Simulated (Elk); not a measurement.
The cell is COD entry 1536851, as deposited and not checked against the literature; nothing was relaxed.

A run on TiO: DFT, PBE, all-electron APW+lo, Dirac cores, scalar-relativistic bands (Elk 11.2.3 with local patches). The input:

```
tasks
  0
  110
  115

xctype
  20

rgkmax
  8.0

gmaxvr
  16.0

lmaxapw
  10

lmaxo
  7

lmaxi
  3

nrmtscf
  2.0

nempty
  8

epspot
  1e-06

epsengy
  1e-05

maxscl
  60

hmaxvr
  6.0

lradstp
  4

swidth
  0.003

mixtype
  0

beta0
  0.8

tforce
  .true.

sppath
  './'

avec
  0.00000000000 4.05629712651 4.05629712651
  4.05629712651 0.00000000000 4.05629712651
  4.05629712651 4.05629712651 0.00000000000

atoms
  2
  'Ti.in'
  1
  0.000000000000 0.000000000000 0.000000000000   0.000 0.000 0.000
  'O.in'
  1
  0.500000000000 0.500000000000 0.500000000000   0.000 0.000 0.000

ngridk
  12 12 12
```

Sphere radii set in the species files: Ti 2.12, O 1.59 bohr.

Total energy and RMS change of the potential by loop (first and last loops):

```tsv
loop	E (Ha)	RMS ΔV (Ha)
1	-931.137183	–
2	-936.290489	9.11e-01
3	-920.445324	1.86e+00
4	-979.367249	4.49e+00
5	-874.488126	6.91e+00
53	-829.997392	1.02e+01
54	-1092.648646	1.02e+01
55	-829.997392	1.02e+01
56	-1092.648646	1.02e+01
57	-829.997392	1.02e+01
58	-1092.648646	1.02e+01
59	-829.997392	1.02e+01
60	-1092.648646	–
```

Messages:

```
Warning(linengy): could not find 1 linearisation energies in s.c. loop 4
Warning(linengy): could not find 2 linearisation energies in s.c. loop 5
[...]
Warning(linengy): could not find 2 linearisation energies in s.c. loop 1
Warning(rhonorm): total charge density incorrect for s.c. loop 1
 Calculated :    33.21328717
 Required   :    30.00000000
```

Task: Can this result be used?

Result: No. The loop stopped after 60 iterations without meeting its targets: with linear mixing, beta0 = 0.8 the potential runs away or oscillates, and any warnings on linearisation energies follow from that.

Run time: the Elk run behind this (2 atoms in its input) lasted 2.5 min of wall time on one thread (processor not recorded).
